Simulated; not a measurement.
## GdCu2Si2: levels along high-symmetry lines

```
CELL_PARAMETERS angstrom
-1.96100 1.96100 4.99650
1.96100 -1.96100 4.99650
1.96100 1.96100 -4.99650
ATOMIC_POSITIONS crystal
Gd 0.00000 0.00000 0.00000
Si 0.36800 0.36800 0.00000
Si 0.63200 0.63200 0.00000
Cu 0.75000 0.25000 0.50000
Cu 0.25000 0.75000 0.50000
```

Atom numbers follow the list: Gd1, Si2, Si3, Cu4, Cu5.

The cell comes from COD entry 1537732, which wasn't checked; take it as a given geometry.

Semilocal functionals without a Hubbard term describe localised f shells poorly; where the shell is localised, the real material differs.

The magnetic state is the one reached from the start moments; no search over orders was made, so it needn't be the ground state.

No spin–orbit coupling, which matters for the heavy atoms here.

Level of theory: DFT, PBE, all-electron LAPW, scalar-relativistic.

Numerical set-up: a Γ-centred 8×8×11 k mesh, Fermi–Dirac smearing of 0.08 eV, basis error target 1 meV/atom, spin-polarised from start moments Gd1 7 μB, ending with a cell moment of 6.99 μB; this mesh doesn't keep the crystal's whole symmetry, which leaves small spurious terms.

Points in fractions of the reciprocal vectors of this cell: Γ (0, 0, 0), X (0, 0, 0.5), P (0.25, 0.25, 0.25), N (0, 0.5, 0), M (0.5, 0.5, -0.5), S (0.289, 0.711, -0.289), S0 (-0.289, 0.289, 0.289). The path joins them by straight lines in the order Γ–X–P–N–Γ–M–S–S0–Γ; legs that retrace an earlier one aren't tabulated. Energies are in eV from the Fermi level.

Task: List the spin-down levels at M between -14 and 5 eV.

Result: -10.29, -9.48, -5.70, -4.90 (×2), -4.79, -4.42, -3.99 (×2), -3.96, -3.50, -2.99, -1.85 (×2), -0.40, -0.31, 0.67, 0.71, 0.81 (×2), 0.92, 1.13 (×2), 2.13 (×2), 2.29, 2.71, 3.59, 4.99.

Task: List the spin-up levels at Γ between -14 and 5 eV.

Result: -11.45, -7.51, -6.24, -4.89 (×2), -4.80, -4.39, -4.32, -4.28 (×2), -4.25, -4.16 (×2), -3.91 (×2), -3.90, -3.58, -3.50, -3.18, -2.99, -2.23 (×2), -0.94, 1.54 (×2), 2.34, 2.85, 3.45, 4.29, 4.80.

Task: List the spin-up levels at X between -14 and 5 eV.

Result: -9.08, -7.57, -6.34, -6.14, -4.43, -4.33, -4.30, -4.28, -4.25, -4.25, -4.24, -4.23 (×2), -4.22, -4.14, -4.07, -3.93, -3.81, -3.65, -3.62, -2.44, -2.41, -2.40, -2.16, 1.79, 3.27, 3.56, 4.58, 4.59, 4.92.

Task: What is the band gap?

Result: none: bands cross the Fermi level, a metal.

Timing: the run behind this (5 atoms in its input) needed 3.7 min (wall time) on 2 threads (processor not recorded). The program was a development build.
